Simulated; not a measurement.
# InGaP2: further runs on the relaxed cell

An exercise on one series of results from a longer session: the logs are not shown, and one member is left open.

Computed with an electronic-structure code (DFT PBEsol, scalar-relativistic, plane waves, PAW, unless a step's input says otherwise).

1 further run of the same task is left out (set aside as unsound or not needed).

## Starting point

Symmetry: R3m, No. 160, trigonal system. The conventional cell has a = 3.999 Å, b = 3.999 Å, c = 19.686 Å, α = 90.00°, β = 90.00°, γ = 120.00°. In (site symmetry 3m) is surrounded by 4 P at 2.49 to 2.54 Å. Ga (site symmetry 3m) has 4 P at 2.35 to 2.42 Å as nearest neighbours. P (site symmetry 3m) has 1 Ga at 2.35 Å and 3 In at 2.49 Å as nearest neighbours. Around P (site symmetry 3m) lie 3 Ga at 2.42 Å and 1 In at 2.54 Å.

Coordinates:

```cif
data_structure
_symmetry_space_group_name_H-M 'P 1'
_symmetry_Int_Tables_number 1
_cell_length_a 6.9562
_cell_length_b 6.9562
_cell_length_c 6.9562
_cell_angle_alpha 33.410
_cell_angle_beta 33.410
_cell_angle_gamma 33.410
_cell_volume 90.88
loop_
_atom_site_label
_atom_site_type_symbol
_atom_site_fract_x
_atom_site_fract_y
_atom_site_fract_z
_atom_site_occupancy
In1 In 0.50071 0.50071 0.50071 1
Ga1 Ga 0.00006 0.00006 0.00006 1
P1 P 0.11936 0.11936 0.11936 1
P2 P 0.62986 0.62986 0.62986 1
```

It goes back to an entry of the Materials Project, which need not be the stable form.

It is the result of an earlier relaxation at this level (volume 22.72 Å³/atom; gap on the mesh: 0.66 eV).

Set-up of the first run:

File input.yaml:

```yaml
crystal:
  lattice:
    - [1.9994999437, 1.1544118307, 6.5618686717]
    - [-1.9994999437, 1.1544118307, 6.5618686717]
    - [0.0, -2.3088236615, 6.5618686717]
  atoms:
    - { symbol: In, position: [0.5007126256, 0.5007126256, 0.5007126256] }
    - { symbol: Ga, position: [6.39493e-05, 6.39493e-05, 6.39493e-05] }
    - { symbol: P, position: [0.1193631402, 0.1193631402, 0.1193631402] }
    - { symbol: P, position: [0.629859285, 0.629859285, 0.629859285] }
basis:
  ecutwfc: 420
kpoints:
  mp_grid: { grid: [12, 12, 12] }
  band_path:
    path:
      - [[0.0, 0.0, 0.0], [-0.5, -0.5, -0.5], [-0.5, -0.18730028, -0.81269972]]
      - [[-0.18730028, 0.18730028, -0.5], [0.0, 0.0, -0.5], [0.0, 0.0, 0.0], [0.0, 0.34365014, -0.34365014]]
      - [[-0.34365014, 0.0, -0.65634986], [-0.5, 0.0, -0.5], [0.0, 0.0, 0.0]]
    npoints: 14
hamiltonian:
  xc: pbesol
scf:
  occupations: { method: gaussian, width: 0.02 }
  n_extra_bands: 10
output:
  forces: true
  stress: true
  eigenvalues: true
  populations: true
  dos: { projected: true, de: 0.02, nscf_kmesh: { grid: [18, 18, 18] } }
  bader: true
  write_density: true
  write_potential: true
  elf: true
  volumetric_format: npy
```

Started as:

```bash
> dft run input.yaml --threads 1 --pin off --max-ram 2560MiB --backend cpu --events-out ev --progress --plain --runs-dir out
```

Among the steps run: Electronic structure at the relaxed geometry; Seeking the band edges over the whole zone; Eigenvalues a small step from each edge; Point at V/V0 = 0.97; The cell scaled to 1.03 of its volume; Point at V/V0 = 0.94; Volume × 1.06.

One table of the session follows, with a row left open; its other results are not shown here.

It belongs to the step «Energy against volume». 

| volume (Å³/atom) | energy above the lowest point (meV/atom) | pressure (GPa) | gap on the mesh (eV) |
| --- | --- | --- | --- |
| 21.356 | 20.9 | 5.20 | 0.94 |
| 22.038 | 4.9 | 2.38 | 0.80 |
| 22.720 | 0.0 | -0.01 | 0.66 |
| 23.401 | ? | ? | ? |
| 24.083 | 16.9 | -3.75 | 0.38 |

**Question.** Estimate the row for volume (Å³/atom) = 23.401.

Worked estimate for «energy above the lowest point (meV/atom)». A straight line through the neighbours (22.720, 0.0) and (24.083, 16.9) gives 0.0 + (16.9 − 0.0) × (23.401 − 22.720) / (24.083 − 22.720) = 8.4; a parabola fitted to 3 rows on both sides gives 4.0.

The run gave: energy above the lowest point (meV/atom): 4.5; pressure (GPa): -2.03; gap on the mesh (eV): 0.52. In «energy above the lowest point (meV/atom)» the line misses by +3.9 and the parabola by -0.5.

Time and hardware: 7 of the runs behind this (inputs of 4 atoms) took 38 s to 3.6 min of wall time each (median 2.8 min), on one thread of Arm Neoverse V2. Among them: PBEsol fixed-volume relaxation (4 runs), 2.5 to 2.8 min each; PBEsol cell relaxation, 2.8 min; PBEsol single point, 3.6 min. This isn't a like-for-like benchmark. The hosts were shared, and the program was a development build.
